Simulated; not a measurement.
# Mo: strain energy, fitted

Mo, Im-3m, a = 3.150 Å. The program: r2SCAN, PAW, 500 eV, Γ-centred 16×16×16 mesh on 2 atoms, Gaussian smearing 0.10 eV; no spin polarisation. Series: biaxial strain in the a-b plane, c and atoms relaxed; x is the strain in per cent. y is the free energy over the unstrained cell, V0 = 15.634 Å³/atom.

| x (%) | y (meV/atom) |
| --- | --- |
| -6.0 | ? |
| -4.0 | 92.35 |
| -2.0 | 22.66 |
| 0.0 | 0.00 |
| 2.0 | 20.22 |
| 4.0 | 77.01 |
| 6.0 | 165.54 |

Question: Fit y = c2 x² + c3 x³ to the other rows, turn c2 into a modulus, and predict the missing energy.

Answer: Least squares on the rows shown. y = 5.3028 x² − 0.11786 x³. In eV per unit strain² c2 is 53.03; M is the biaxial modulus (E = M V0 ε²): 53.03 × 160.2 / (15.634) = 543 GPa. At x = -6.0 the fit asked for gives 216.36 meV/atom. The run gave 209.21 meV/atom, so the fit is 7.15 meV/atom too high, 3.4 % of the span of the series, against an rms of 0.27 meV/atom on the fitted rows. The row lies outside the fitted range. With a term in x⁴ added, a fit to the same known rows predicts 217.08 meV/atom, no real gain.

Cost: 7 runs of about 21 core-minutes in all, on Intel Xeon Processor @ 2.50GHz (Skylake/Cascade Lake) (shared hosts).